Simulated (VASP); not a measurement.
# Al2O3 (P-6m2) in VASP: a series of runs, part 2 of 2

VASP 6.6.1. Earlier steps stand in the parts before.

### Step 6. Single point, LDA

INCAR

```
SYSTEM = Al2O3
PREC     = Accurate       ! precision mode
ENCUT    = 250            ! plane-wave cutoff, eV
EDIFF    = 1E-7           ! SCF threshold, eV
ISMEAR   = 0              ! smearing method
SIGMA    = 0.05           ! smearing width, eV
LREAL    = .FALSE.        ! projectors in reciprocal space
LASPH    = .TRUE.         ! aspherical terms in the spheres
NELM     = 100            ! most SCF steps
ALGO     = Normal         ! electronic algorithm
ISIF     = 2              ! what is computed and relaxed
LWAVE    = .FALSE.        ! write WAVECAR
LCHARG   = .FALSE.        ! write CHGCAR
GGA      = CA             ! functional
NBANDS   = 20             ! bands
ADDGRID  = .FALSE.
```

KPOINTS

```
Automatic mesh
0
G
  11 11 3
  0 0 0
```

POSCAR

```
Al2O3
1.0
    2.8843249483      0.0000000000      0.0000000000
   -1.4421624742      2.4978986780      0.0000000000
    0.0000000000      0.0000000000      9.3367544600
Al O
2 3
Direct
    0.0000000000      0.0000000000      0.8500076700
    0.0000000000      0.0000000000      0.1499923300
    0.3333333333      0.6666666667      0.7776830800
    0.6666666667      0.3333333333      0.0000000000
    0.3333333333      0.6666666667      0.2223169200
```

Potentials or basis: VASP PAW LDA potentials, release 64 (Al, O).

On the command line:

```console
$ cat potpaw_LDA.64/Al/POTCAR potpaw_LDA.64/O/POTCAR > POTCAR
$ mpirun -np 1 vasp_std > vasp.out
```

OUTCAR:

```text
SYSTEM = Al2O3
   PREC = Accurate
   ENCUT = 250
   EDIFF = 1E-7
   ISMEAR = 0
   LREAL = .FALSE.
   LASPH = .TRUE.
   NELM = 100
   ISIF = 2
   GGA = CA

 Found     32 irreducible k-points:

 Following reciprocal coordinates:
            Coordinates               Weight
  0.000000  0.000000  0.000000      1.000000
  0.090909 -0.000000  0.000000      6.000000
  0.181818 -0.000000  0.000000      6.000000
  0.272727  0.000000  0.000000      6.000000
  0.363636  0.000000  0.000000      6.000000
  0.454545 -0.000000  0.000000      6.000000
   k-points           NKPTS =     32   k-points in BZ     NKDIM =     32   number of bands    NBANDS=     20
   number of dos      NEDOS =    301   number of ions     NIONS =      5
   total plane-waves  NPLWV =  12288
   dimension x,y,z NGX =    16 NGY =   16 NGZ =   48
   dimension x,y,z NGXF=    32 NGYF=   32 NGZF=   96
   ions per type =               2   3
   NGX,Y,Z   is equivalent  to a cutoff of   9.22,  9.22,  8.55 a.u.
   NGXF,Y,Z  is equivalent  to a cutoff of  18.44, 18.44, 17.09 a.u.
 SYSTEM =  Al2O3
   PREC   = accura    normal or accurate (medium, high low for compatibility)
   ISTART =      0    job   : 0-new  1-cont  2-samecut
   ICHARG =      2    charge: 1-file 2-atom 10-const
   ISPIN  =      1    spin polarized calculation?
   LNONCOLLINEAR =      F non collinear calculations
   LSORBIT =      F    spin-orbit coupling
   LASPH  =      T    aspherical Exc in radial PAW
   ENCUT  =  250.0 eV  18.37 Ry    4.29 a.u.   3.72  3.72 12.04*2*pi/ulx,y,z
   NELM   =    100;   NELMIN=  2; NELMDL= -5     # of ELM steps
   EDIFF  = 0.1E-06   stopping-criterion for ELM
   LREAL  =      F    real-space projection
   EDIFFG = 0.1E-05   stopping-criterion for IOM
   NSW    =      0    number of steps for IOM
   IBRION =     -1    ionic relax: 0-MD 1-quasi-New 2-CG
   NFREE  =      0    steps in history (QN), initial steepest desc. (CG)
   ISIF   =      2    stress and relaxation
   ISYM   =      2    0-nonsym 1-usesym 2-fastsym
   POTIM  = 0.5000    time-step for ionic-motion
   TEBEG  =    0.0;   TEEND  =   0.0 temperature during run
   PSTRESS=    0.0 pullay stress
   NELECT =      24.0000    total number of electrons
   NUPDOWN=      -1.0000    fix difference up-down
   EMIN   =  10.00;   EMAX   =-10.00  energy-range for DOS
   EFERMI =   0.00;   METHOD = LEGACY
   ISMEAR =     0;   SIGMA  =   0.05  broadening in eV -4-tet -1-fermi 0-gaus
   EFERMI_NEDOS =   21; number of points for ismear=-14 and -15
   IALGO  =     38    algorithm
   IMIX   =      4    mixing-type and parameters
     AMIX     =   0.40;   BMIX     =  1.00
     AMIX_MAG =   1.60;   BMIX_MAG =  1.00
  volume/ion in A,a.u.               =      13.45        90.79
  Fermi-wavevector in a.u.,A,eV,Ry     =   1.161111  2.194181 18.343074  1.348178
  Thomas-Fermi vector in A             =   2.297686
   LORBIT       =      0    0 simple, 1 ext, 2 COOP (PROOUT), +10 PAW based schemes
   GGA     = CA    functional components
   LHFCALC =     F    Hartree Fock is set to
   AEXX    =    0.0000 exact exchange contribution
   IVDW    =     0    specifies the selected vdW correction
   LEPSILON=     F    determine dielectric tensor
   LRPA    =     F    only Hartree local field effects (RPA)
 non-spin polarized calculation
 Gauss-broadening in eV      SIGMA  =   0.05
  energy-cutoff  :      250.00
  volume of cell :       67.27
 maximum number of plane-waves:       618
 NGX is ok and might be reduce to    16
   NGX =  7   NGY =  7   NGZ = 25

 number of electron      23.9999963 magnetization

 Free energy of the ion-electron system (eV)
  ---------------------------------------------------
  ext. energy  EPLUGINS =         0.00000000
  ---------------------------------------------------
  free energy    TOTEN  =       -41.29800995 eV

  energy without entropy =      -41.29800995  energy(sigma->0) =      -41.29800995

 E-fermi :   0.6936     XC(G=0):  -8.9071

 val. band max:        0.4325500204   @ k =   0.1818  -0.0000   0.3333
 cond. band min:       5.1381221220   @ k =   0.0000   0.0000   0.0000
 fundamental gap:      4.7055721016
 Fermi energy:         0.6935728409

 k-point     1 :       0.0000    0.0000    0.0000
  band No.  band energies     occupation
      1     -18.2703      2.00000
      2     -17.2774      2.00000
      3     -16.1027      2.00000
      4      -4.5727      2.00000
      5      -1.7206      2.00000
      6      -1.0963      2.00000
[... 12 lines left out ...]
     19      15.2449      0.00000
[... 99 lines left out ...]
      4      -5.4558      2.00000
      5      -5.3269      2.00000
      6      -3.9093      2.00000
[... 12 lines left out ...]
     19      14.0147      0.00000
     20      14.5227      0.00000

 [... further k-points ...]

------------------------ aborting loop because EDIFF is reached ----------------------------------------

  FORCE on cell =-STRESS in cart. coord.  units (eV):
  Direction    XX          YY          ZZ          XY          YZ          ZX
  --------------------------------------------------------------------------------------
  -------------------------------------------------------------------------------------
  Total      -32.2260441    -32.2260441    -32.2359413      0.0000000      0.0000000      0.0000000
  in kB     -767.5428608   -767.5428608   -767.7785869      0.0000000      0.0000000      0.0000000
  external PRESSURE =    -767.6214362 kB  Pullay stress =       0.0000000 kB

 VOLUME and BASIS-vectors are now :
 -----------------------------------------------------------------------------
  energy-cutoff  :      250.00
  volume of cell :       67.27
      direct lattice vectors                 reciprocal lattice vectors
     2.884324948  0.000000000  0.000000000     0.346701574  0.200168247  0.000000000
    -1.442162474  2.497898678  0.000000000     0.000000000  0.400336494  0.000000000
     0.000000000  0.000000000  9.336754460     0.000000000  0.000000000  0.107103598

 POSITION                                       TOTAL-FORCE (eV/Angst)
 -----------------------------------------------------------------------------------
      0.00000      0.00000      7.93631        -0.000000      0.000000     -0.091595
      0.00000      0.00000      1.40044        -0.000000      0.000000      0.091595
     -0.00000      1.66527      7.26104         0.000000     -0.000000      0.489835
      1.44216      0.83263      0.00000        -0.000000     -0.000000      0.000000
     -0.00000      1.66527      2.07572         0.000000      0.000000     -0.489835
 -----------------------------------------------------------------------------------
    total drift:                               -0.000004      0.000002     -0.000000

  FREE ENERGIE OF THE ION-ELECTRON SYSTEM (eV)
  ---------------------------------------------------
  free  energy   TOTEN  =       -41.2980099497 eV

  energy  without entropy=      -41.2980099497  energy(sigma->0) =      -41.29800995
```

OSZICAR:

```text
N       E                     dE             d eps       ncg     rms          rms(c)
DAV:   1     0.655384536775E+02    0.65538E+02   -0.83579E+03  1336   0.601E+02
DAV:   2    -0.393640382859E+02   -0.10490E+03   -0.10228E+03  1500   0.194E+02
DAV:   3    -0.441385431609E+02   -0.47745E+01   -0.47590E+01  1716   0.437E+01
DAV:   4    -0.441721464020E+02   -0.33603E-01   -0.33593E-01  1600   0.383E+00
DAV:   5    -0.441724719932E+02   -0.32559E-03   -0.32558E-03  1652   0.358E-01    0.110E+01
DAV:   6    -0.416873455608E+02    0.24851E+01   -0.46758E+00  1428   0.146E+01    0.589E+00
DAV:   7    -0.414017223582E+02    0.28562E+00   -0.36083E-01  1528   0.378E+00    0.284E+00
DAV:   8    -0.413028418814E+02    0.98880E-01   -0.70511E-02  1608   0.212E+00    0.476E-01
DAV:   9    -0.412970383265E+02    0.58036E-02   -0.78277E-03  1684   0.738E-01    0.175E-01
DAV:  10    -0.412970738144E+02   -0.35488E-04   -0.22734E-03  1536   0.280E-01    0.104E-01
DAV:  11    -0.412977212926E+02   -0.64748E-03   -0.23295E-03  1492   0.445E-01    0.742E-02
DAV:  12    -0.412979650474E+02   -0.24375E-03   -0.49108E-04  1504   0.133E-01    0.491E-02
DAV:  13    -0.412980092112E+02   -0.44164E-04   -0.11755E-04  1576   0.738E-02    0.112E-02
DAV:  14    -0.412980087367E+02    0.47454E-06   -0.88610E-06  1656   0.275E-02    0.269E-03
DAV:  15    -0.412980097946E+02   -0.10579E-05   -0.19863E-06  1552   0.914E-03    0.104E-03
DAV:  16    -0.412980099415E+02   -0.14686E-06   -0.83913E-08  1360   0.184E-03    0.450E-04
DAV:  17    -0.412980099497E+02   -0.81825E-08   -0.15651E-08  1232   0.103E-03
   1 F= -.41298010E+02 E0= -.41298010E+02  d E =-.188228E-14
```

Run time: 11 s. Hardware: 1 thread of Intel Xeon Platinum 8488C (Sapphire Rapids), shared host; peak memory 0.12 GiB.

The run converged, but a check on its numbers failed (symmetry, net force, bounds or a known fault of this set-up), so they aren't taken as properties of the crystal.

Caveat: the cutoff lies under the usual one of these potentials, so the numbers hold a large basis-set error; the pressure on the cell as given is tens of GPa; an odd mesh through Γ misses points on the zone boundary, where band edges often lie.

### Step 7. The reference run

An earlier run on the cell as given: functional PBE; potentials or basis VASP PAW PBE potentials, release 64 (Al, O); cutoff 520 eV; k mesh 11 × 11 × 3; occupations fermi-dirac, width 0.05 eV; no spin polarisation.

- Pressure: 0.1 GPa
- Largest force: 0.012 eV/Å
- Band gap on the k mesh: 4.77 eV, indirect (least direct gap 5.01 eV)
